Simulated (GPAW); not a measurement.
CdSe (Cadmoselite):

```
Cd Se
1.0
     4.30000    0.00000    0.00000
    -2.15000    3.72391    0.00000
     0.00000    0.00000    7.02000
Cd Se
2 2
Cartesian
  2.1500 1.2413 3.5100
  0.0000 2.4826 0.0000
  2.1500 1.2413 6.2127
  0.0000 2.4826 2.7027
```

* Program: GPAW 26.7.0
* Task: relaxation of cell and atoms
* Functional: PBE
* Potentials or basis: GPAW PAW data sets (gpaw-data 1.2.1)
* Cutoff: 600 eV
* Basis: pw
* k mesh: 5 × 5 × 3
* Occupations: fermi-dirac, width 0.05 eV
* Spin: no spin polarisation

At the start: pressure 2.8 GPa; volume 28.10 Å³/atom.

Q: How do energy, volume and symmetry change on relaxing?

A: Over 29 steps the energy falls by 17.5 meV/atom and the volume is 29.65 Å³/atom (+5.5 %); space group P6_3mc (No. 186, to 0.05 Å).

The path:
```tsv
step	energy change (eV)	largest force (eV/Å)	pressure (GPa)	volume (Å³)
1	0.0000	0.2848	2.82	112.41
2	-0.0110	0.2547	2.59	112.83
3	-0.0290	0.1977	2.16	113.64
4	-0.0482	0.1204	1.59	114.78
5	-0.0623	0.0328	0.95	116.19
6	-0.0679	0.0506	0.29	117.80
7	-0.0657	0.1030	-0.31	119.42
8	-0.0659	0.1000	-0.30	119.41
9	-0.0662	0.0942	-0.30	119.38
10	-0.0667	0.0857	-0.29	119.34
11	-0.0673	0.0748	-0.27	119.29
12	-0.0679	0.0619	-0.25	119.23
13	-0.0685	0.0474	-0.23	119.16
14	-0.0690	0.0318	-0.20	119.07
15	-0.0694	0.0139	-0.16	118.97
16	-0.0697	0.0058	-0.11	118.84
17	-0.0697	0.0250	-0.05	118.67
18	-0.0697	0.0248	-0.05	118.67
19	-0.0697	0.0243	-0.05	118.67
20	-0.0697	0.0237	-0.05	118.67
21	-0.0697	0.0228	-0.04	118.67
22	-0.0697	0.0218	-0.04	118.66
23	-0.0697	0.0205	-0.04	118.66
24	-0.0697	0.0191	-0.04	118.65
25	-0.0698	0.0174	-0.04	118.64
26	-0.0698	0.0153	-0.03	118.63
27	-0.0698	0.0128	-0.03	118.62
28	-0.0698	0.0099	-0.02	118.61
29	-0.0698	0.0066	-0.02	118.59
```

Final structure:
```
Cd Se
1.0
     4.38366    0.00000    0.00000
    -2.19183    3.79636    0.00000
     0.00000    0.00000    7.12620
Cd Se
2 2
Direct
  0.66667 0.33333 0.50417
  0.33333 0.66667 0.00417
  0.66667 0.33333 0.88083
  0.33333 0.66667 0.38083
```

Caveat: the real-space grid changes only in steps as the cell moves.

Run time: the PBE cell relaxation behind this (4 atoms in its input) needed 8.4 min (wall time) on one thread of Intel Xeon Platinum 8488C (Sapphire Rapids). The host was shared with other jobs.
